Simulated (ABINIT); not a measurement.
# InRh (Pm-3m) in ABINIT: equation of state

Aim: energy against volume of InRh in PBEsol, for its equilibrium volume and stiffness.

Everything below comes from runs of ABINIT 10.8.3 (patched build). Logs are shortened: lines on timing, memory, paths and dates and some standing lists are left out, and cuts for length are marked. The log counts tension as positive stress, the text compression.

## 1. The structure

It takes space group Pm-3m (No. 221, cubic). Conventional cell: a = 3.196 Å, b = 3.196 Å, c = 3.196 Å, α = 90.00°, β = 90.00°, γ = 90.00°. In (site symmetry m-3m) has 8 Rh at 2.77 Å as nearest neighbours. Rh (site symmetry m-3m) has 8 In at 2.77 Å as nearest neighbours.

## 2. Equation of state, PBEsol

run.abi reads:

```
# Datasets: one volume each
ndtset 7
getwfk -1
scalecart1 3*0.9795861087
scalecart2 3*0.9864848297
scalecart3 3*0.9932883884
scalecart4 3*1.0000000000
scalecart5 3*1.0066227096
scalecart6 3*1.0131594038
scalecart7 3*1.0196128224

# Pseudopotentials
pp_dirpath "./"
pseudos "In.upf, Rh.upf"

# Structure
acell 3*1.0
rprim
     6.0395646943     0.0000000000     0.0000000000
     0.0000000000     6.0395646943     0.0000000000
     0.0000000000     0.0000000000     6.0395646943
ntypat 2
znucl 49 45
natom 2
typat 1 2
xred
     0.5000000000     0.5000000000     0.5000000000
     0.0000000000     0.0000000000     0.0000000000

# Plane-wave basis
ecut 44.0

# k points
kptopt 1
ngkpt 8 8 8
nshiftk 1
shiftk 0.0 0.0 0.0

# Exchange and correlation
ixc -116133

# Bands and occupations
nband 19
occopt 3
tsmear 0.05 eV

# SCF cycle
nstep 100
tolvrs 1.0e-10

# Output
iomode 3
prtwf 1
prtden 0
prteig 0
prtebands 0
enunit 1
```

Potentials or basis: PseudoDojo NC SR PBEsol v0.4.1 standard.

The run is started by

```console
$ abinit run.abi > log 2>&1
```

run.abo:

```text
.Version 10.8.3 of ABINIT
 DATASET    1 : space group Pm -3 m (#221); Bravais cP (primitive cubic)
================================================================================
 Values of the parameters that define the memory need for DATASET  1.
     intxc =       0    ionmov =       0      iscf =       7    lmnmax =       6
     lnmax =       6     mgfft =      36  mpssoang =       3    mqgrid =    3001
     natom =       2  nloc_mem =       1    nspden =       1   nspinor =       1
    nsppol =       1      nsym =      48    n1xccc =    2501    ntypat =       2
    occopt =       3   xclevel =       2
       mpw =        2904          nfft =       46656          nkpt =          35
================================================================================
================================================================================
[... 61 lines left out ...]
 DATASET    7 : space group Pm -3 m (#221); Bravais cP (primitive cubic)
================================================================================
 Values of the parameters that define the memory need for DATASET  7.
     intxc =       0    ionmov =       0      iscf =       7    lmnmax =       6
     lnmax =       6     mgfft =      40  mpssoang =       3    mqgrid =    3001
     natom =       2  nloc_mem =       1    nspden =       1   nspinor =       1
    nsppol =       1      nsym =      48    n1xccc =    2501    ntypat =       2
    occopt =       3   xclevel =       2
       mpw =        3294          nfft =       64000          nkpt =          35
================================================================================
================================================================================

--------------------------------------------------------------------------------
------------- Echo of variables that govern the present computation ------------
--------------------------------------------------------------------------------
 -outvars: echo values of preprocessed input variables --------
            acell      1.0000000000E+00  1.0000000000E+00  1.0000000000E+00 Bohr
              amu      1.14820000E+02  1.02905500E+02
             ecut      4.40000000E+01 Hartree
           enunit           1
           getwfk          -1
              ixc     -116133
           jdtset        1    2    3    4    5    6    7
         kptrlatt        8    0    0      0    8    0      0    0    8
          kptrlen1     4.73301894E+01
          kptrlen2     4.76635116E+01
          kptrlen3     4.79922359E+01
          kptrlen4     4.83165176E+01
          kptrlen5     4.86365038E+01
          kptrlen6     4.89523341E+01
          kptrlen7     4.92641408E+01
            natom           2
            nband          19
           ndtset           7
            ngfft1         36      36      36
            ngfft2         36      36      36
            ngfft3         36      36      36
            ngfft4         40      40      40
            ngfft5         40      40      40
            ngfft6         40      40      40
            ngfft7         40      40      40
             nkpt          35
            nstep         100
             nsym          48
           ntypat           2
           occopt           3
           prtden           0
        prtebands           0
           prteig           0
            rprim1     5.9162736771E+00  0.0000000000E+00  0.0000000000E+00
                       0.0000000000E+00  5.9162736771E+00  0.0000000000E+00
                       0.0000000000E+00  0.0000000000E+00  5.9162736771E+00
            rprim2     5.9579389489E+00  0.0000000000E+00  0.0000000000E+00
                       0.0000000000E+00  5.9579389489E+00  0.0000000000E+00
                       0.0000000000E+00  0.0000000000E+00  5.9579389489E+00
            rprim3     5.9990294818E+00  0.0000000000E+00  0.0000000000E+00
                       0.0000000000E+00  5.9990294818E+00  0.0000000000E+00
                       0.0000000000E+00  0.0000000000E+00  5.9990294818E+00
            rprim4     6.0395646943E+00  0.0000000000E+00  0.0000000000E+00
[... 18 lines left out ...]
                       0.0000000000E+00  0.0000000000E+00  0.0000000000E+00
           xangst3     1.5872748436E+00  1.5872748436E+00  1.5872748436E+00
                       0.0000000000E+00  0.0000000000E+00  0.0000000000E+00
           xangst4     1.5979999989E+00  1.5979999989E+00  1.5979999989E+00
                       0.0000000000E+00  0.0000000000E+00  0.0000000000E+00
           xangst5     1.6085830888E+00  1.6085830888E+00  1.6085830888E+00
                       0.0000000000E+00  0.0000000000E+00  0.0000000000E+00
           xangst6     1.6190287262E+00  1.6190287262E+00  1.6190287262E+00
                       0.0000000000E+00  0.0000000000E+00  0.0000000000E+00
           xangst7     1.6293412891E+00  1.6293412891E+00  1.6293412891E+00
                       0.0000000000E+00  0.0000000000E+00  0.0000000000E+00
            xcart1     2.9581368386E+00  2.9581368386E+00  2.9581368386E+00
                       0.0000000000E+00  0.0000000000E+00  0.0000000000E+00
            xcart2     2.9789694745E+00  2.9789694745E+00  2.9789694745E+00
                       0.0000000000E+00  0.0000000000E+00  0.0000000000E+00
            xcart3     2.9995147409E+00  2.9995147409E+00  2.9995147409E+00
                       0.0000000000E+00  0.0000000000E+00  0.0000000000E+00
            xcart4     3.0197823472E+00  3.0197823472E+00  3.0197823472E+00
                       0.0000000000E+00  0.0000000000E+00  0.0000000000E+00
            xcart5     3.0397814887E+00  3.0397814887E+00  3.0397814887E+00
                       0.0000000000E+00  0.0000000000E+00  0.0000000000E+00
            xcart6     3.0595208824E+00  3.0595208824E+00  3.0595208824E+00
                       0.0000000000E+00  0.0000000000E+00  0.0000000000E+00
            xcart7     3.0790088020E+00  3.0790088020E+00  3.0790088020E+00
                       0.0000000000E+00  0.0000000000E+00  0.0000000000E+00
             xred      5.0000000000E-01  5.0000000000E-01  5.0000000000E-01
                       0.0000000000E+00  0.0000000000E+00  0.0000000000E+00
            znucl       49.00000   45.00000

================================================================================

 chkinp: Checking input parameters for consistency, jdtset=   1.

 chkinp: Checking input parameters for consistency, jdtset=   2.
[... 29 lines left out ...]
 getcut: wavevector=  0.0000  0.0000  0.0000  ngfft=  36  36  36
         ecut(hartree)=     44.000   => boxcut(ratio)=   2.03781

--- Pseudopotential description ------------------------------------------------
- pspini: atom type   1  psp file is ./In.upf
12 -116133 2 -1 1940                          pspcod,pspxc,lmax,lloc,mmax
     nproj     2     2     2

- pspini: atom type   2  psp file is ./Rh.upf
12 -116133 2 -1 1568                          pspcod,pspxc,lmax,lloc,mmax
     nproj     2     2     2

   1.40075594E+03                                ecore*ucvol(ha*bohr**3)
--------------------------------------------------------------------------------

================================================================================

--- !BeginCycle
iteration_state: {dtset: 1, }
solver: {iscf: 7, nstep: 100, nline: 4, wfoptalg: 0, }
tolerances: {tolvrs: 1.00E-10, }
...
[... 429 lines left out ...]
 getcut: wavevector=  0.0000  0.0000  0.0000  ngfft=  40  40  40
         ecut(hartree)=     44.000   => boxcut(ratio)=   2.21801

 getcut : COMMENT -
  Note that boxcut > 2.2 ; recall that boxcut=Gcut(box)/Gcut(sphere) = 2
  is sufficient for exact treatment of convolution.
  Such a large boxcut is a waste : you could raise ecut
  e.g. ecut=   54.115100 Hartrees makes boxcut=2

--------------------------------------------------------------------------------

-inwffil : will read wavefunctions from disk file runo_DS3_WFK.nc

================================================================================
[... 140 lines left out ...]
 getcut: wavevector=  0.0000  0.0000  0.0000  ngfft=  40  40  40
         ecut(hartree)=     44.000   => boxcut(ratio)=   2.20341

 getcut : COMMENT -
  Note that boxcut > 2.2 ; recall that boxcut=Gcut(box)/Gcut(sphere) = 2
  is sufficient for exact treatment of convolution.
  Such a large boxcut is a waste : you could raise ecut
  e.g. ecut=   53.405381 Hartrees makes boxcut=2

--------------------------------------------------------------------------------

-inwffil : will read wavefunctions from disk file runo_DS4_WFK.nc

================================================================================
[... 410 lines left out ...]
-Cartesian components of stress tensor (GPa)         [Pressure= -9.1971E+00 GPa]
- sigma(1 1)=  9.19705524E+00  sigma(3 2)=  0.00000000E+00
- sigma(2 2)=  9.19705524E+00  sigma(3 1)=  0.00000000E+00
- sigma(3 3)=  9.19705524E+00  sigma(2 1)=  0.00000000E+00

== END DATASET(S) ==============================================================
================================================================================

 -outvars: echo values of variables after computation  --------
            acell      1.0000000000E+00  1.0000000000E+00  1.0000000000E+00 Bohr
           etotal1    -1.8354250409E+02
           etotal2    -1.8354391874E+02
           etotal3    -1.8354467892E+02
           etotal4    -1.8354485854E+02
           etotal5    -1.8354452521E+02
           etotal6    -1.8354373848E+02
           etotal7    -1.8354255249E+02
            fcart1    -0.0000000000E+00 -0.0000000000E+00 -0.0000000000E+00
                      -0.0000000000E+00 -0.0000000000E+00 -0.0000000000E+00
            fcart2    -0.0000000000E+00 -0.0000000000E+00 -0.0000000000E+00
                      -0.0000000000E+00 -0.0000000000E+00 -0.0000000000E+00
            fcart3    -0.0000000000E+00 -0.0000000000E+00 -0.0000000000E+00
                      -0.0000000000E+00 -0.0000000000E+00 -0.0000000000E+00
            fcart4    -0.0000000000E+00 -0.0000000000E+00 -0.0000000000E+00
                      -0.0000000000E+00 -0.0000000000E+00 -0.0000000000E+00
            fcart5    -0.0000000000E+00 -0.0000000000E+00 -0.0000000000E+00
                      -0.0000000000E+00 -0.0000000000E+00 -0.0000000000E+00
[... 38 lines left out ...]
                       0.0000000000E+00  0.0000000000E+00  0.0000000000E+00
           xangst1     1.5653786006E+00  1.5653786006E+00  1.5653786006E+00
                       0.0000000000E+00  0.0000000000E+00  0.0000000000E+00
           xangst2     1.5764027568E+00  1.5764027568E+00  1.5764027568E+00
                       0.0000000000E+00  0.0000000000E+00  0.0000000000E+00
           xangst3     1.5872748436E+00  1.5872748436E+00  1.5872748436E+00
                       0.0000000000E+00  0.0000000000E+00  0.0000000000E+00
           xangst4     1.5979999989E+00  1.5979999989E+00  1.5979999989E+00
                       0.0000000000E+00  0.0000000000E+00  0.0000000000E+00
           xangst5     1.6085830888E+00  1.6085830888E+00  1.6085830888E+00
                       0.0000000000E+00  0.0000000000E+00  0.0000000000E+00
           xangst6     1.6190287262E+00  1.6190287262E+00  1.6190287262E+00
                       0.0000000000E+00  0.0000000000E+00  0.0000000000E+00
           xangst7     1.6293412891E+00  1.6293412891E+00  1.6293412891E+00
                       0.0000000000E+00  0.0000000000E+00  0.0000000000E+00
             xred      5.0000000000E-01  5.0000000000E-01  5.0000000000E-01
                       0.0000000000E+00  0.0000000000E+00  0.0000000000E+00
 Calculation completed.
```

Wall time 6.5 min (1 thread of Arm Neoverse V1, shared host); peak memory 0.13 GiB.

Results:

```yaml
Equilibrium_volume: 16.27 Å³/atom
Bulk_modulus: 174 GPa
Pressure_derivative_of_the_bulk_modulus: 5.1
```

Energy against volume, from the lowest point:
```
volume (Å³/atom)  energy (meV/atom)
          15.343              32.03
          15.670              12.79
          15.996               2.44
          16.323               0.00
          16.649               4.54
          16.976              15.24
          17.302              31.38
```

Caveat: pressures at fixed basis lie under the slope of the energies.
